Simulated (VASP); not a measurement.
**ErN: equation of state with PBE**

The system is ErN.

```
CELL_PARAMETERS angstrom
0.00000 2.42405 2.42405
2.42405 0.00000 2.42405
2.42405 2.42405 0.00000
ATOMIC_POSITIONS crystal
Er 0.00000 0.00000 0.00000
N 0.50000 0.50000 0.50000
```

| Property | Result |
| --- | --- |
| Program | VASP 6.6.1 |
| Task | equation of state |
| Functional | PBE |
| Potentials or basis | VASP PAW PBE potentials, release 64 (Er, N) |
| Cutoff | 520 eV |
| k mesh | 9 × 9 × 9 |
| Occupations | fermi-dirac, width 0.05 eV |
| Spin | collinear spin, ferromagnetic start |
| Starting moments | [3.0, 0.0] μB |
| Further INCAR settings | ALGO = Normal; EDIFF = 1e-07; NBANDS = 24 |

- Equilibrium volume: 14.29 Å³/atom
- Bulk modulus: 147 GPa
- Pressure derivative of the bulk modulus: 4.0

Energy against volume, from the lowest point:
```tsv
volume (Å³/atom)	energy (meV/atom)
13.389	28.81
13.674	12.96
13.959	3.56
14.244	0.00
14.529	1.73
14.814	8.24
15.098	19.06
```

All runs of the series together: 30 min on 1 thread of Intel(R) Xeon(R) Platinum 8488C (Sapphire Rapids), with other jobs on the host.

Caveat: the magnetic or orbital state may not be the lowest; without U or exact exchange the f levels are misplaced, which can close gaps and shift moments and volumes. PBE usually gives volumes a little too large and moduli too small.
